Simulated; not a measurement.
**TePtSe: one contact scaled**

An exercise on one series of results from a longer session: the logs are not shown, and one member is left open.

Method: DFT PBE, with the methods named in each step.

2 further runs of the same task are left out: 2 that didn't finish.

## The system as given

The structure is trigonal, space group P3m1 (No. 156). Conventional cell: a = 3.908 Å, b = 3.908 Å, c = 5.342 Å, α = 90.00°, β = 90.00°, γ = 120.00°. Te (site symmetry 3m) is surrounded by 3 Pt at 2.65 Å. Pt (site symmetry 3m) is surrounded by 3 Se at 2.59 Å and 3 Te at 2.65 Å. Around Se (site symmetry 3m) lie 3 Pt at 2.59 Å.

As a file:

```
Te Pt Se
1.0
     3.90767    0.00000    0.00000
    -1.95383    3.38414    0.00000
     0.00000    0.00000    5.34241
Te Pt Se
1 1 1
Direct
  0.00000 0.00000 0.25261
  0.33333 0.66667 0.99249
  0.66667 0.33333 0.75490
```

Atoms are numbered in the order of the input: Te1, Pt2, Se3.

Set-up of the first run:

The input, input.yaml:

```yaml
crystal:
  lattice:
    - [3.9076674072, 0.0, 0.0]
    - [-1.9538337036, 3.3841392442, 0.0]
    - [0.0, 0.0, 5.34241448]
  atoms:
    - { symbol: Te, position: [0.0, 0.0, 0.25261467] }
    - { symbol: Pt, position: [0.3333333333, 0.6666666667, 0.99248566] }
    - { symbol: Se, position: [0.6666666667, 0.3333333333, 0.75489867] }
kpoints:
  mp_grid: { grid: [9, 9, 6] }
scf:
  occupations: { method: fermi_dirac, width: 0.05 }
hamiltonian:
  xc: pbe
  pseudopotentials: { kind: all_electron, lapw: { basis_error: 0.001 } }
output:
  forces: true
  stress: true
  eigenvalues: true
  populations: true
```

Launch:

```
> dft run input.yaml --threads 1 --pin off --max-ram 3072MiB --backend cpu --events-out ev --progress --plain --runs-dir out
```

Among the steps run: The bond as given, LAPW; Shortest bond scaled by 1, crystal datasets; Shortest bond scaled by 0.94, LAPW; Shortest bond scaled by 0.94, crystal datasets; Shortest bond scaled by 0.88, LAPW; Shortest bond scaled by 0.58, norm-conserving.

One table of the session follows, with a row left open; its other results are not shown here.

```
             method  length (Å)  force along the bond (eV/Å)  pressure (GPa)  largest force (eV/Å)
               LAPW       2.278                        3.616            6.52                 3.865
               LAPW       2.433                        1.406            3.30                 1.551
               LAPW       2.589                        0.004            2.03                 0.249
                PAW       1.501                      102.364          126.22               102.722
                PAW       1.812                       27.242           42.29                27.258
                PAW       2.278                        3.613            6.51                 3.860
                PAW       2.433                        1.404            3.30                 1.548
                PAW       2.589                        0.004            2.03                 0.251
PAW (source dft)       1.501                            ?               ?                     ?
   crystal datasets       2.433                        1.407            3.30                 1.551
   crystal datasets       2.589                        0.004            2.03                 0.250
    norm-conserving       1.501                      102.243          125.94               102.611
```

Estimate the missing values for PAW (source dft), 1.501.

As computed: force along the bond (eV/Å): 101.775; pressure (GPa): 125.62; largest force (eV/Å): 102.149. In the column «force along the bond (eV/Å)» it lies between PAW, 1.812 (27.242) and norm-conserving, 1.501 (102.243).

Caveats from the session: Rows by PAW come from runs of the same series that aren't printed here. Warnings in the runs' records: gradients without spin orbit, crystal datasets made.

Timing: 12 timed runs behind this (inputs of 3 atoms) took 14 s to 6.7 min of wall time each (median 63 s), on one thread of Arm Neoverse V2. The hosts were shared with other jobs. The program was a development build.
